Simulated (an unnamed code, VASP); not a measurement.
## CuO: VASP beside the unnamed code

INCAR

```
SYSTEM = CuO
PREC     = Accurate       ! precision mode
ENCUT    = 520            ! plane-wave cutoff, eV
EDIFF    = 1E-6           ! SCF threshold, eV
ISMEAR   = -1             ! smearing method
SIGMA    = 0.1            ! smearing width, eV
LREAL    = .False.        ! projectors in reciprocal space
LASPH    = .True.         ! aspherical terms in the spheres
NELM     = 150            ! most SCF steps
ALGO     = Normal         ! electronic algorithm
ISIF     = 2              ! what is computed and relaxed
LWAVE    = .False.        ! write WAVECAR
LCHARG   = .True.         ! write CHGCAR
LMAXMIX  = 4              ! l up to which the mixer works
LDAU     = .True.         ! DFT+U
LDAUTYPE = 2            
LDAUL    = 2 -1           ! shell
LDAUU    = 4 0            ! U, eV
LDAUJ    = 0 0          
LDAUPRINT= 1            
GGA      = PE             ! functional
LELF     = .True.         ! ELF
LVHAR    = .True.       
NBANDS   = 25             ! bands
```

File KPOINTS:

```
regular mesh
0
Gamma
  7 7 4
  0 0 0
```

Contents of POSCAR:

```
CuO
1.0
    2.3245000000     -1.7191000000      0.0000000000
    2.3245000000      1.7191000000      0.0000000000
   -0.7792200000      0.0000000000      5.1281400000
Cu O
2 2
Direct
    0.0000000000      0.5000000000      0.0000000000
    0.5000000000      0.0000000000      0.5000000000
    0.5830000000      0.4170000000      0.2500000000
    0.4170000000      0.5830000000      0.7500000000
```

Input for the unnamed code:

```yaml
crystal:
  lattice:
    - [2.3245, -1.7191, 0.0]
    - [2.3245, 1.7191, 0.0]
    - [-0.77922, 0.0, 5.12814]
  atoms:
    - { symbol: Cu, position: [0.0, 0.5, 0.0] }
    - { symbol: Cu, position: [0.5, 0.0, 0.5] }
    - { symbol: O, position: [0.583, 0.417, 0.25] }
    - { symbol: O, position: [0.417, 0.583, 0.75] }
hamiltonian:
  xc: pbe
  pseudopotentials: { kind: paw }
  hubbard: { sites: [{ species: Cu, l: d, u_eff: 4.0 }] }
basis:
  ecutwfc: 420
kpoints:
  mp_grid: { grid: [7, 7, 4] }
scf:
  occupations: { method: fermi_dirac, width: 0.1 }
  lower_state_search: "off"
output:
  forces: true
  stress: true
```

Alike in both runs: task single point; functional PBE; k mesh 7 × 7 × 4; occupations fermi-dirac, width 0.1 eV; no spin polarisation; Hubbard terms Cu d U = 4.0 eV.

|  | VASP | unnamed code |
| --- | --- | --- |
| version | VASP 6.6.1 | unnamed code |
| potentials or method | VASP PAW PBE potentials, release 64 (Cu, O) | PAW, plane waves, scalar-relativistic |
| plane-wave cutoff (eV) | 520 | 420 |
| valence electrons in the cell | 34 | 50 |

The unnamed code gave:

* pressure (GPa): 5.7
* largest component of the traceless stress (GPa): 2.37
* rms of the force components (eV/Å): 0.139

Task: Estimate VASP's values.

Result: Pressure (GPa): 1.7; largest component of the traceless stress (GPa): 2.69; rms of the force components (eV/Å): 0.141.

The programs project onto different local orbitals, so the same U acts differently. Atom by atom the forces differ by 0.002 eV/Å (rms over components). The two sets of potentials don't hold the same shells in valence. The unnamed code warned: «filled_band_counts_differ_across_k_points».

Caveats: the run has no spin polarisation; U without spin polarisation on a metal has little footing.
